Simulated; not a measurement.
Compressing GaIr: a fit and a missing row

GaIr, Pm-3m, a = 3.026 Å. The structure is a COD entry; whether it is the stable form wasn't checked. The program: r2SCAN, PAW, 500 eV, Γ-centred 14×14×14 mesh on 2 atoms, Gaussian smearing 0.10 eV; no spin polarisation. Symmetry fixes shape and atoms, so the cell is only scaled; pressure is positive in compression.

```
V (Å³/atom) P (GPa)
     12.193        ?
     12.609    29.00
     13.025    17.57
     13.440     8.01
     13.856     0.02
     14.272    -6.69
     14.687   -12.31
     15.242   -18.39
```

Q: Take V0 = 13.856 Å³/atom, count pressures from its P0 = 0.02 GPa, fit the third-order Birch–Murnaghan form to the other rows, and predict the missing pressure.

A: With the Eulerian strain f = ½[(V0/V)^(2/3) − 1] and y = (P − P0)/[3f(1 + 2f)^(5/2)], the form is the line y = B0 + 1.5 B0 (B0′ − 4) f. Rows (f, y): 0.03245, 254.4; 0.02105, 250.7; 0.01026, 246.7; -0.00976, 240.7; -0.01904, 237.9; -0.03079, 233.6. Means f = 0.0006950, y = 244.00; Σ(Δf)² = 0.003004, ΣΔfΔy = 0.9748; the slope is their ratio. y = 243.8 + 324.5 f GPa, so B0 = 243.8 GPa and B0′ = 4 + 2 × (324.5)/(3 × 243.8) = 4.89. At V = 12.193, f = 0.04449, y = 258.24 and P = 42.67 GPa. The run gave 42.65 GPa, so the fit is 0.02 GPa too high, a small miss on the scale of the series.

Spin–orbit coupling is left out, which can shift energies with elements as heavy as these.

Wall time of the runs with 2 atoms in the input, where recorded: r2SCAN single point (7 runs), 7.4 to 9.6 s each; r2SCAN cell relaxation, 44 s. They ran on one thread of Arm Neoverse V2. Launch command: `dft run input.yaml --threads 1 --pin off --max-ram 2560MiB --backend cpu --events-out ev --progress --plain --runs-dir out`. This isn't a like-for-like benchmark. The hosts were shared, and the program was a development build.
